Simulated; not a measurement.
# AlCu3: the cost of one run

Method: DFT PBE, scalar-relativistic, plane waves, PAW.

4 further runs of the same task are left out: 4 set aside as unsound or not needed.

### 1 The system as given

Symmetry: Fm-3m, No. 225, cubic system. Conventional cell: a = 5.856 Å, b = 5.856 Å, c = 5.856 Å, α = 90.00°, β = 90.00°, γ = 90.00°. Around Al (site symmetry m-3m) lie 8 Cu at 2.54 Å. Cu (site symmetry m-3m) is surrounded by 8 Cu at 2.54 Å. Cu (site symmetry -43m) has 4 Al at 2.54 Å and 4 Cu at 2.54 Å as nearest neighbours.

Structure file:

```cif
data_structure
_symmetry_space_group_name_H-M 'Fm-3m'
_symmetry_Int_Tables_number 225
_cell_length_a 5.8556
_cell_length_b 5.8556
_cell_length_c 5.8556
_cell_angle_alpha 90.000
_cell_angle_beta 90.000
_cell_angle_gamma 90.000
_cell_volume 200.78
loop_
_atom_site_label
_atom_site_type_symbol
_atom_site_symmetry_multiplicity
_atom_site_Wyckoff_symbol
_atom_site_fract_x
_atom_site_fract_y
_atom_site_fract_z
_atom_site_occupancy
Al1 Al 4 a 0.00000 0.00000 0.00000 1
Cu1 Cu 4 b 0.50000 0.00000 0.00000 1
Cu2 Cu 8 c 0.25000 0.75000 0.75000 1
```

It goes back to an entry of the Materials Project, which need not be the stable form.

It is the result of an earlier relaxation at this level (volume 12.55 Å³/atom; gap on the mesh: none (metal)).

### 2 The cell at 0.98 of its volume

Contents of input.yaml:

```yaml
crystal:
  lattice:
    - [0.0, 2.9081563226, 2.9081563226]
    - [2.9081563226, 0.0, 2.9081563226]
    - [2.9081563226, 2.9081563226, 0.0]
  atoms:
    - { symbol: Al, position: [0.0, 0.0, 0.0] }
    - { symbol: Cu, position: [0.5, 0.5, 0.5] }
    - { symbol: Cu, position: [0.25, 0.25, 0.25] }
    - { symbol: Cu, position: [0.75, 0.75, 0.75] }
basis:
  ecutwfc: 420
kpoints:
  mp_grid: { grid: [12, 12, 12] }
hamiltonian:
  xc: pbe
scf:
  occupations: { method: fermi_dirac, width: 0.15 }
output:
  forces: true
  stress: true
  eigenvalues: true
```

Started as:

```bash
> dft run input.yaml --threads 1 --pin off --max-ram 3072MiB --backend cpu --events-out ev --progress --plain --runs-dir out
```

Q: Estimate wall time and peak memory on 1 thread of Intel Xeon at 2.70GHz, shared host.

About 4.8 s, with a peak of 0.41 GiB.
